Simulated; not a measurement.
**Calculated ⁴⁷Ti NMR of the central transition for Na₄Ti₅O₁₂**

Cell: a Materials Project structure (computed, not necessarily an observed phase), taken as it stands.

```cif
data_Na4Ti5O12
_symmetry_space_group_name_H-M 'P-3'
_symmetry_Int_Tables_number 147
_cell_length_a 5.3154
_cell_length_b 5.3154
_cell_length_c 9.5436
_cell_angle_alpha 90.000
_cell_angle_beta 90.000
_cell_angle_gamma 120.000
loop_
_atom_site_label
_atom_site_type_symbol
_atom_site_symmetry_multiplicity
_atom_site_Wyckoff_symbol
_atom_site_fract_x
_atom_site_fract_y
_atom_site_fract_z
Na1 Na 2 d 0.6667 0.3333 0.4005
Na3 Na 2 c 0.0000 0.0000 0.8099
Ti5 Ti 2 d 0.3333 0.6667 0.9720
Ti6 Ti 1 b 0.0000 0.0000 0.5000
Ti7 Ti 2 d 0.3333 0.6667 0.2823
O10 O 6 g 0.4275 0.0166 0.8778
O13 O 6 g 0.7632 0.0953 0.6213
```

One atom of each set is listed.

Level of theory: DFT, PBE, plane waves and PAW, scalar-relativistic, 420 eV cutoff, Γ-centred 5×5×3 k-points, Fermi–Dirac smearing 0.02 eV.

⁴⁷Ti has I = 5/2 and Q = 302.0 mb (Pyykkö 2018); at 16.4 T its Larmor frequency is ν₀ = 39.4 MHz. Only the quadrupole interaction is simulated: positions count from each site's isotropic chemical shift, and J coupling is left out, as are shift anisotropy and dipolar coupling, which fast spinning averages.

Problem. Give C_Q, η, the quadrupolar product P_Q = |C_Q|(1 + η²/3)^½, the second-order isotropic shift and the breadth of the pattern (fast magic-angle spinning) for each Ti site.

Solution. 

| site | first shell | C_Q (MHz) | η | P_Q (MHz) | δ_QIS (ppm) | breadth (kHz) |
| --- | --- | --- | --- | --- | --- | --- |
| Ti5 | 6 O at 1.89–2.09 Å | -0.854 | 0.00 | 0.854 | -2.81 | 0.238 |
| Ti6 | 6 O at 1.95 Å | -7.86 | 0.00 | 7.86 | -238 | 20.1 |
| Ti7 | 6 O at 1.83–2.16 Å | 4.31 | 0.00 | 4.31 | -71.8 | 6.07 |

δ_QIS = −(ν_Q²/30ν₀²)[I(I+1) − 3/4](1 + η²/3) × 10⁶ ppm with ν_Q = 3|C_Q|/[2I(2I−1)]; it falls as 1/B₀² in ppm, and the breadth as 1/B₀ in kHz.

The broadest static pattern spans 49 kHz. The table holds for spinning faster than that; slower spinning leaves sidebands.

An axis of threefold or higher order runs through Ti5, Ti6 and Ti7, so V_zz lies along it and η is zero.

Cost: the run behind this (21 atoms in its input) took 38 s of wall time on one thread of Arm Neoverse V1. The command was `dft run input.yaml --threads 1 --pin off --max-ram 2560MiB --backend cpu --events-out ev --progress --plain --runs-dir out`. The host was shared, so the time is rough. The program was a development build.
